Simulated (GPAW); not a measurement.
Runs of GPAW 26.7.0 on InCo3N. The structure is cubic, space group Pm-3m (No. 221). The conventional cell has a = 3.827 Å, b = 3.827 Å, c = 3.827 Å, α = 90.00°, β = 90.00°, γ = 90.00°. In (site symmetry m-3m) has 12 Co at 2.71 Å as nearest neighbours. Co (site symmetry 4/mmm) has 2 N at 1.91 Å as nearest neighbours. N (site symmetry m-3m) has 6 Co at 1.91 Å as nearest neighbours. The cell comes from a database or a generator and needn't be the stable form of this composition.

| task | level | potentials or basis | spin | band path | band points | eigensolver | gap on the mesh (eV) | pressure (GPa) | moment (μB) |
| --- | --- | --- | --- | --- | --- | --- | --- | --- | --- |
| band structure | LDA | the program's PAW data sets (release 1.2.1) made for this functional, pw | collinear, ferromagnetic start | GXMGRX,MR | 60 | - | - | -12.9 | 2.30 |
| band structure | PBEsol | PAW data sets generated in the run's folder for this functional, pw | collinear, ferromagnetic start | GXMGRX,MR | 60 | - | - | -5.2 | 2.61 |
| band structure | BLYP | PAW data sets generated in the run's folder for this functional, pw | collinear, ferromagnetic start | GXMGRX,MR | 60 | davidson | - | 12.9 | (a) |
| single point | PBEsol | PAW data sets generated in the run's folder for this functional, pw | collinear, ferromagnetic start | - | - | - | none | -5.2 | 2.61 |
| band structure | r2SCAN | GPAW PAW data sets (gpaw-data 1.2.1), pw | collinear, ferromagnetic start | GXMGRX,MR | 60 | - | - | 0.2 | 3.34 |
| single point | PBEsol | PAW data sets generated in the run's folder for this functional, pw | off | - | - | - | none | -7.6 | - |
| band structure | RPBE | the program's PAW data sets (release 1.2.1) made for this functional, pw | collinear, ferromagnetic start | GXMGRX,MR | 60 | - | - | 9.6 | 2.90 |
| band structure | PBE | GPAW PAW data sets (gpaw-data 1.2.1), pw | collinear, ferromagnetic start | GXMGRX,MR | 60 | - | - | 4.0 | (b) |
| band structure | revPBE | the program's PAW data sets (release 1.2.1) made for this functional, pw | collinear, ferromagnetic start | GXMGRX,MR | 60 | - | - | 8.1 | 2.87 |

Alike in all rows: cell as given; k mesh 5 × 5 × 5; cutoff (eV) 800; smearing fermi-dirac 0.05 eV.

Problem. Estimate the missing entries.

Solution. (a) 2.63; (b) 2.78.

Caveats: spin-orbit coupling is left out, which moves the levels of the heavy elements (some runs); the PAW data sets were made with another functional, which shifts forces and pressure a little (some runs).

A k mesh can miss the band edges, and the runs leave out spin-orbit coupling on In.

A gap of «none» marks a metal or a gap under the smearing width.

Run times: 9 timed runs behind this (inputs of 5 atoms) needed 23 s to 8.6 min of wall time each (median 3.7 min), on one thread of Arm Neoverse V2. For example: PBEsol single point (2 runs), 23 to 47 s each; PBE band structure, 3.6 min; revPBE band structure, 3.7 min; RPBE band structure, 3.7 min; BLYP band structure, 4.4 min; r2SCAN band structure, 8.6 min. Each time covers all that its run computed. The hosts were shared with other jobs.
